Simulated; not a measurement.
¹⁷O NMR of the central transition in Li6TeO6

Cell: an entry of the Crystallography Open Database (COD), taken as it stands.

Space group R-3:H (No. 148); a = 7.9199, c = 6.9644 Å, γ = 120.00°.

```csv
site,Wyckoff,site symmetry,x,y,z
Li,18f,1,0.2669,0.2367,0.3243
Te,3a,-3.,0.0000,0.0000,0.0000
O,18f,1,0.4441,0.1727,0.4925
```

One atom of each set is listed; the run and its k-mesh use a cell of 13 atoms with edges of 5.13, 5.13, 5.13 Å.

Method: Kohn–Sham DFT, PBE, plane waves and PAW (field gradients read without the response of the frozen cores, which leaves them typically 4 to 6 % off), scalar-relativistic, 420 eV cutoff, Γ-centred 5×5×5 k-points, Fermi–Dirac smearing 0.02 eV.

¹⁷O has I = 5/2 and Q = -25.58 mb (Pyykkö 2018); at 23.5 T its Larmor frequency is ν₀ = 135.7 MHz. Only the quadrupole interaction is simulated: positions count from each site's isotropic chemical shift, and J coupling is left out, as are shift anisotropy and dipolar coupling, which fast spinning averages.

Q: What does the ¹⁷O spectrum (fast magic-angle spinning) show for each site?

A: 

```tsv
site	first shell	C_Q (MHz)	η	P_Q (MHz)	δ_QIS (ppm)	breadth (kHz)
O	1 Te at 1.93 Å, 5 Li at 1.95–2.37 Å	-6.44	0.09	6.45	-13.6	4.06
```

δ_QIS = −(ν_Q²/30ν₀²)[I(I+1) − 3/4](1 + η²/3) × 10⁶ ppm with ν_Q = 3|C_Q|/[2I(2I−1)]; it falls as 1/B₀² in ppm, and the breadth as 1/B₀ in kHz.

At O V_zz points along its one bond to Te (within 1°).

At this cell the principal stresses reach 5 GPa in size with PBE, which can matter for small gradients. The largest force is 0.7 eV/Å, so the atoms aren't at the calculated equilibrium and relaxing them would move these values. Without spin–orbit coupling the gradients at and beside Te can be off by some per cent, at some sites by more.

Run time: the run behind this (13 atoms in its input) took 12 s of wall time on one thread of Intel Xeon Platinum 8259CL (Skylake/Cascade Lake), with a peak memory of 0.51 GiB. The command was `dft run input.yaml --threads 1 --pin off --max-ram 3072MiB --backend cpu --events-out ev --progress --plain --runs-dir out`. The host was shared with other jobs. The program was a development build.
